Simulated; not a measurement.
# EuZn2P2: band structure with r2SCAN

EuZn2P2:

```
Eu Zn P
1.0
     4.06419    0.00000    0.00000
    -2.03209    3.51969    0.00000
     0.00000    0.00000    6.91073
Eu Zn P
1 2 2
Direct
  0.00000 0.00000 0.00000
  0.33333 0.66667 0.63406
  0.66667 0.33333 0.36594
  0.33333 0.66667 0.27023
  0.66667 0.33333 0.72977
```

The cell is a database's computed one.

| Quantity | Value |
| --- | --- |
| Program | unnamed code |
| Task | band structure |
| Functional | r2SCAN |
| Potentials or basis | built-in PAW |
| Cutoff | 500 eV (not typed: the program's choice for these potentials) |
| k mesh | 8 × 8 × 4 |
| Occupations | fermi-dirac, width 0.05 eV |
| Spin | collinear spin, ferromagnetic start |
| Starting moments | [7.0, 0.0, 0.0, 0.0, 0.0] μB |
| Path | [["G", "M", "K", "G", "A", "L", "H", "A"], ["L", "M"], ["K", "H"]] |
| Points for each segment of the path | 14 |

- Pressure: -0.4 GPa
- Largest force: 0.029 eV/Å
- Band gap on the k mesh: none (metal or under the smearing width)
- Net moment: 7.00 μB per cell
- Absolute moment: 7.16 μB per cell
- Site moments: Eu +6.79; Zn +0.00; P -0.03 μB

Forces in eV/Å, atoms in the order of the input:
```
Eu   0.000  0.000  0.000
Zn   0.000  0.000 -0.018
Zn   0.000  0.000  0.018
P    0.000  0.000 -0.029
P    0.000  0.000  0.029
```

Stress tensor (GPa, compression positive):
```
-0.32  0.00  0.00
 0.00 -0.32  0.00
 0.00  0.00 -0.44
```

Levels at the corners of the path, in eV from the Fermi level:
Spin up:
```csv
point,band 25,band 26,band 27,band 28,band 29,band 30,band 31,band 32,band 33,band 34
Γ,-0.39,-0.31,-0.12,0.14,0.14,0.78,0.79,1.52,1.84,1.84
M,-0.39,-0.37,-0.37,-0.27,-0.23,-0.14,2.28,2.76,4.23,4.69
K,-0.39,-0.39,-0.36,-0.36,-0.28,2.69,2.69,2.77,3.00,3.00
Γ,-0.39,-0.31,-0.12,0.14,0.14,0.78,0.79,1.52,1.84,1.84
A,-0.38,-0.36,-0.31,-0.14,-0.14,0.22,1.80,1.80,1.88,3.25
L,-0.37,-0.37,-0.35,-0.22,-0.13,-0.09,1.39,2.09,2.50,3.19
H,-0.37,-0.37,-0.35,-0.35,-0.28,1.49,1.49,3.53,4.32,4.32
A,-0.38,-0.36,-0.31,-0.14,-0.14,0.22,1.80,1.80,1.88,3.25
L,-0.37,-0.37,-0.35,-0.22,-0.13,-0.09,1.39,2.09,2.50,3.19
M,-0.39,-0.37,-0.37,-0.27,-0.23,-0.14,2.28,2.76,4.23,4.69
K,-0.39,-0.39,-0.36,-0.36,-0.28,2.69,2.69,2.77,3.00,3.00
H,-0.37,-0.37,-0.35,-0.35,-0.28,1.49,1.49,3.53,4.32,4.32
```
Spin down:
```
point  band 19  band 20  band 21  band 22  band 23  band 24  band 25  band 26
    Γ    -2.30    -0.95    -0.94    -0.94     0.38     1.38     1.76     2.42
    M    -3.43    -3.30    -3.10    -2.47     0.20     2.68     2.79     4.41
    K    -5.27    -2.98    -2.98    -2.88     2.92     3.03     3.03     3.40
    Γ    -2.30    -0.95    -0.94    -0.94     0.38     1.38     1.76     2.42
    A    -1.83    -1.83    -1.68    -1.68     0.39     1.71     2.40     2.40
    L    -3.74    -3.65    -1.94    -1.81     0.45     1.25     2.45     2.72
    H    -4.73    -3.68    -2.89    -2.89     1.91     1.91     4.08     4.23
    A    -1.83    -1.83    -1.68    -1.68     0.39     1.71     2.40     2.40
    L    -3.74    -3.65    -1.94    -1.81     0.45     1.25     2.45     2.72
    M    -3.43    -3.30    -3.10    -2.47     0.20     2.68     2.79     4.41
    K    -5.27    -2.98    -2.98    -2.88     2.92     3.03     3.03     3.40
    H    -4.73    -3.68    -2.89    -2.89     1.91     1.91     4.08     4.23
```

Run time: 2 min on 2 threads of Intel(R) Xeon(R) Processor @ 2.50GHz (Skylake/Cascade Lake), with other jobs on the host, peak memory 0.95 GiB.

Caveat: the magnetic or orbital state may not be the lowest; spin-orbit coupling is left out, which moves the levels of the heavy elements; a cell with one magnetic atom can't hold antiferromagnetic order, which such compounds often take; without U or exact exchange the f levels are misplaced, which can close gaps and shift moments and volumes; the PAW data sets come from PBE, with cores solved anew for the run's functional, which leaves a small shift of forces and pressure. The state reached can hang on the start; a lower one may exist.
